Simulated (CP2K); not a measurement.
**ZrO2 in CP2K: the effect of functional**

ZrO2:

```
CELL_PARAMETERS angstrom
3.59610 0.00000 0.00000
0.00000 3.59610 0.00000
0.00000 0.00000 5.17700
ATOMIC_POSITIONS crystal
Zr 0.98932 0.99748 0.00593
Zr 0.48932 0.49748 0.50593
O 0.98932 0.49748 0.20893
O 0.98932 0.49748 0.70893
O 0.55340 0.01259 0.26734
O 0.48932 0.99748 0.80293
```

The cell isn't the ideal one: atom 5 moved 0.30 Å.

Alike in all runs:

| Quantity | Value |
| --- | --- |
| Program | CP2K 2026.2 |
| Task | atomic charges |
| Potentials or basis | POTENTIAL_UZH Zr GTH-PBE-q12, O GTH-PBE-q6; DZVP-MOLOPT-PBE-GTH basis |
| Density cutoff | 11565 eV |
| k mesh | 7 × 7 × 5 |
| Occupations | fermi-dirac, width 0.05 eV |
| Spin | no spin polarisation |

**Question.** One run gave: gap on the mesh 3.94 eV; pressure 7.7 GPa. Which functional did it use?
A. r2SCAN
B. PBEsol
C. vdW-DF2
D. OLYP
E. AM05

**Answer.** D.

```tsv
functional	gap on the mesh (eV)	pressure (GPa)
LDA	3.76	-1.2
PBEsol	3.81	2.6
vdW-DF2	3.84	19.8
OLYP	3.94	7.7
AM05	3.81	3.2
r2SCAN	4.36	5.8
```

Caveats: the potentials were made for another functional, which shifts forces and pressure; an odd mesh through Γ misses points on the zone boundary, where band edges often lie; the basis of atomic orbitals isn't converged, which shifts pressures, moduli and gaps.

Runs at the PBE level aren't shown here.

Run times: 6 timed runs behind this (inputs of 6 atoms) took 2 to 4.7 min of wall time each (median 2.1 min), on one thread of Arm Neoverse V1. Launch command: `OMP_NUM_THREADS=1 cp2k.psmp -i zro2_charges.inp -o zro2_charges.out`. The hosts were shared with other jobs, which can slow a run.
